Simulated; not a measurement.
## CdS: what changed settings do

The reference input for the program (plane-wave DFT with PAW):

```yaml
crystal:
  lattice:
    - [0.0, 2.753244, 2.753244]
    - [2.753244, 0.0, 2.753244]
    - [2.753244, 2.753244, 0.0]
  atoms:
    - { symbol: Cd, position: [0.0, 0.0, 0.0] }
    - { symbol: S, position: [0.5, 0.5, 0.5] }
basis:
  ecutwfc: 420
kpoints:
  mp_grid: { grid: [4, 4, 4] }
hamiltonian:
  xc: pbe
scf:
  occupations: { method: gaussian, width: 0.1 }
output:
  forces: true
  stress: true
  eigenvalues: true
```

Command:

```bash
dft run input.yaml --threads 1 --pin off --max-ram 1331MiB --backend cpu --events-out ev --progress --plain --runs-dir out
```

The run converges in 6 SCF iterations on 8 irreducible k-points: pressure -0.09 GPa.

These settings were drawn at random to show what each does; none of the numbers is a converged property of the crystal. Each trial's input is given as a difference from the reference's; energies are extrapolated to zero smearing where there is one, and pressure is positive in compression. Charged cells sit in a uniform background, and their pressures hang on that convention.

Trial 1:

```diff
 basis:
-  ecutwfc: 420
+  ecutwfc: 270
 hamiltonian:
-  xc: pbe
+  xc: lda
 scf:
+  max_iter: 60
```

The run converges in 6 SCF iterations on 8 irreducible k-points: pressure -6.37 GPa, no gap. It warns that the cutoff lies under the recommended one, 420 eV for these potentials.

Trial 2:

```diff
 basis:
+  ecutrho_ratio: 2
 scf:
+  max_iter: 73
```

The run converges in 6 SCF iterations on 8 irreducible k-points: energy 0.34 meV per atom above the reference, pressure -0.10 GPa. It warns that the density cutoff lies under the recommended one.

Trial 3:

```diff
 basis:
-  ecutwfc: 420
+  ecutwfc: 350
 kpoints:
-  mp_grid: { grid: [4, 4, 4] }
+  mp_grid: { grid: [1, 4, 1] }
 scf:
+  mixing: { preconditioner: local_kerker }
+  max_iter: 72
 output:
+  optics: { e_range: [0, 10], sigma: 0.2 }
```

The run converges in 9 SCF iterations on 3 irreducible k-points: energy 2.09 eV per atom above the reference, pressure 14.08 GPa. It warns that the cutoff lies under the recommended one, 420 eV for these potentials; that optics were asked on partly filled bands; that the mesh lowers the symmetry.

Trial 4:

```diff
 hamiltonian:
-  xc: pbe
+  xc: lda
 scf:
-  occupations: { method: gaussian, width: 0.1 }
+  occupations: { method: fermi_dirac, width: "100 K" }
+  mixing: { ndim: 20, preconditioner: ldos }
+  initial_density: { chi_scale: 0, normalization: atom }
+  max_iter: 59
```

The run converges in 9 SCF iterations on 8 irreducible k-points: pressure -6.53 GPa, no gap.

Trial 5 (strained):

```diff
 crystal:
   lattice:
-    - [0.0, 2.753244, 2.753244]
-    - [2.753244, 0.0, 2.753244]
-    - [2.753244, 2.753244, 0.0]
+    - [0.0098851442, 2.7512244102, 2.7441336323]
+    - [2.7658773062, -0.0050306849, 2.7590494614]
+    - [2.7622797519, 2.7625426851, -0.0014331307]
   atoms:
-    - { symbol: S, position: [0.5, 0.5, 0.5] }
+    - { symbol: S, position: [0.5, 0.5, 0.5], spin: -1.0 }
 basis:
-  ecutwfc: 420
+  ecutwfc: "17 Ha"
 kpoints:
-  mp_grid: { grid: [4, 4, 4] }
+  mp_grid: { grid: [1, 1, 1] }
 scf:
+  lower_state_search: "off"
+  n_extra_bands: 3
+  max_iter: 40
 output:
-  eigenvalues: true
+  eigenvalues: false
+  populations: true
+magnetization:
+  spin_polarized: true
+accuracy: high
```

The run converges in 14 SCF iterations on 1 irreducible k-point: energy 3.70 eV per atom above the reference, pressure 5.53 GPa, cell moment 0.00 μB. It warns that the bands leave little room for a larger moment; that the starting moments were lost.

Trial 6:

```diff
 kpoints:
-  mp_grid: { grid: [4, 4, 4] }
+  mp_grid: { grid: [2, 2, 2] }
 scf:
-  occupations: { method: gaussian, width: 0.1 }
+  occupations: { method: tetrahedron }
+  mixing: { algorithm: msr1 }
+  initial_density: { chi_scale: 0, normalization: atom }
+  convergence: { dr2_threshold: "1e-7 eV" }
+  max_iter: 59
```

The run converges in 10 SCF iterations on 3 irreducible k-points: energy 729 meV per atom above the reference, pressure 5.04 GPa, no gap. It warns that the printed bands weren't solved further after the SCF; that the SCF threshold is loose for the stress; that forces and stress under tetrahedra may miss the energy's slope.

Trial 7 (origin moved):

```diff
 crystal:
   atoms:
-    - { symbol: Cd, position: [0.0, 0.0, 0.0] }
-    - { symbol: S, position: [0.5, 0.5, 0.5] }
+    - { symbol: Cd, position: [0.989, 0.112, 0.754] }
+    - { symbol: S, position: [1.489, 0.612, 1.254] }
+total_charge: -0.5
 basis:
+  ecutrho_ratio: 6
 kpoints:
-  mp_grid: { grid: [4, 4, 4] }
+  mp_grid: { grid: [2, 2, 2], shift: [0, 0, 0.5] }
 scf:
+  lower_state_search: "off"
+accuracy: high
```

The run converges in 9 SCF iterations on 2 irreducible k-points: pressure 3.77 GPa (with the neutralising background of the charged cell), no gap. It warns that the mesh lowers the symmetry.

Trial 8:

```diff
 crystal:
   lattice:
-    - [0.0, 2.753244, 2.753244]
-    - [2.753244, 0.0, 2.753244]
-    - [2.753244, 2.753244, 0.0]
+    - [0.0848476962, 2.6033814858, 2.7791045726]
+    - [2.6911843165, 0.0121639042, 2.8517883646]
+    - [2.7132399838, 2.6981209451, -0.0098917632]
 basis:
-  ecutwfc: 420
+  ecutwfc: "0.4 keV"
 kpoints:
-  mp_grid: { grid: [4, 4, 4] }
+  mp_grid: { grid: [2, 2, 2] }
 scf:
+  mixing: { preconditioner: local_kerker }
+  max_iter: 93
```

The program refuses the input:

```text
Error: YAML parse error: error: line 10 column 12: unknown unit factor `keV`
```

Next try, with these keys changed back:

```diff
 basis:
-  ecutwfc: "0.4 keV"
+  ecutwfc: 420
```

The run converges in 7 SCF iterations on 8 irreducible k-points: energy 863 meV per atom above the reference, pressure 10.55 GPa, no gap.

Trial 9:

```diff
 scf:
-  occupations: { method: gaussian, width: 0.1 }
+  occupations: { method: methfessel_paxton, width: 0.064 }
+  mixing: { beta: 0.35, ndim: 4 }
+  initial_density: { chi_scale: 0, normalization: atom }
+  self_checks: high
+  max_iter: 81
```

The run converges in 7 SCF iterations on 8 irreducible k-points: energy 0.36 meV per atom below the reference, pressure -0.10 GPa, gap on the sampled k-points 0.21 eV.

Trial 10 (strained):

```diff
 crystal:
   lattice:
-    - [0.0, 2.753244, 2.753244]
-    - [2.753244, 0.0, 2.753244]
-    - [2.753244, 2.753244, 0.0]
+    - [-0.0215303527, 2.7930363048, 2.7609442767]
+    - [2.7088627881, 0.0028283661, 2.7365855579]
+    - [2.6802405502, 2.7400553481, 0.031450604]
```

The run converges in 6 SCF iterations on 36 irreducible k-points: energy 4.36 meV per atom above the reference, pressure 1.50 GPa.

Trial 11:

```diff
 hamiltonian:
-  xc: pbe
+  xc: rpbe
```

The run converges in 6 SCF iterations on 8 irreducible k-points: pressure 2.49 GPa, gap on the sampled k-points 0.34 eV.

Trial 12:

```diff
 basis:
+  ecutrho_ratio: -4
+  precision: f64
 hamiltonian:
+  dispersion: rvv10
 scf:
+  max_iter: 30
+  convergence: { dr2_threshold: "1e-7 eV" }
```

The program refuses the input:

```text
Error: YAML parse error: error: line 11 column 18: invalid u32
```

Next try, with these keys changed back:

```diff
 basis:
-  ecutrho_ratio: -4
```

The program refuses the input:

```text
Error: inconsistent input (hamiltonian.dispersion, hamiltonian.xc): `dispersion: rvv10` has no transferable b for PBE exchange — Sabatini et al. (2013) fitted b=6.3 to rPW86, and the PBE refits of Peng & Perdew (2017) are task-dependent (b=6.6 S22 / b=10.0 layered). Use `xc: {exchange: rpw86 …
```

Next try, with these keys changed back:

```diff
 hamiltonian:
-  dispersion: rvv10
```

The run converges in 6 SCF iterations on 8 irreducible k-points: the reference's energy to 0.01 meV per atom, pressure -0.09 GPa. It warns that the SCF threshold is loose for the stress.

Wall times with 2 atoms in the input, where recorded: RPBE single point, 1.9 s; LDA single point (2 runs), 1.7 to 2.3 s each; PBE single point (10 runs), 1.8 to 27 s each. They ran on one thread (processor not recorded). Each time covers all that its run computed. The program was a development build.
